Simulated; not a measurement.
Crystal: EuN.

```xyz
2
Lattice="0.0000 2.5070 2.5070 2.5070 0.0000 2.5070 2.5070 2.5070 0.0000" Properties=species:S:1:pos:R:3 pbc="T T T"
Eu    0.0000    0.0000    0.0000
N     2.5070    2.5070    2.5070
```

Alike in all runs: program unnamed; functional PBE; potentials or basis built-in PAW; cutoff 420 eV (not typed: the program's choice for these potentials); k mesh 8 × 8 × 8; occupations fermi-dirac, width 0.05 eV.

Question: Only the start or the spin constraint differs. Which run ends lowest in energy?
A. collinear spin, ferromagnetic start of up to 5.2 μB; fixed moment 5.2
B. collinear spin, program default start; fixed moment 0
C. collinear spin, ferromagnetic start of up to 7 μB; fixed moment 7
D. collinear spin, ferromagnetic start of up to 8.8 μB; fixed moment 8.8
E. collinear spin, ferromagnetic start of up to 3.5 μB; fixed moment 3.5
F. collinear spin, ferromagnetic start of up to 1.8 μB; fixed moment 1.8

Answer: C.

```tsv
start	free energy over the lowest (meV/atom)	net moment (μB)	site or absolute moments (μB)	gap
collinear spin, ferromagnetic start of up to 8.8 μB; fixed moment 8.8	1352.4	8.80	Eu +6.81; N +1.12	-
collinear spin, ferromagnetic start of up to 5.2 μB; fixed moment 5.2	213.8	5.20	Eu +5.81; N -0.50	-
collinear spin, ferromagnetic start of up to 1.8 μB; fixed moment 1.8	1906.3	1.80	Eu +1.93; N -0.10	-
collinear spin, ferromagnetic start of up to 3.5 μB; fixed moment 3.5	1207.9	3.50	Eu +3.93; N -0.34	-
collinear spin, ferromagnetic start of up to 14 μB; fixed moment 14	15379.8	14.00	Eu +8.05; N +3.43	-
collinear spin, program default start; fixed moment 0	2785.8	0.00	-	-
collinear spin, ferromagnetic start of up to 7 μB; fixed moment 7	0.0	7.00	Eu +6.36; N +0.23	-
collinear spin, ferromagnetic start of up to 10.5 μB; fixed moment 10.5	3761.8	10.50	Eu +7.08; N +1.98	-
```

All polarised runs hold their moment fixed, so the table maps the energy against it. A still lower state may exist.

Caveats: spin-orbit coupling is left out, which moves the levels of the heavy elements; the total moment is fixed, so each spin has its own Fermi level; without U or exact exchange the f levels are misplaced, which can close gaps and shift moments and volumes; a cell with one magnetic atom can't hold antiferromagnetic order, which such compounds often take (some runs).

Cost: 8 timed runs behind this (PBE single point; inputs of 2 atoms) took 1.1 to 2.1 s of wall time each (median 1.6 s), on 2 threads of Arm Neoverse V2. Launch command: `dft run input.yaml --threads 2 --pin off --max-ram 5632MiB --backend cpu --events-out ev --progress --plain --runs-dir out`. The hosts were shared with other jobs. The program was a development build.
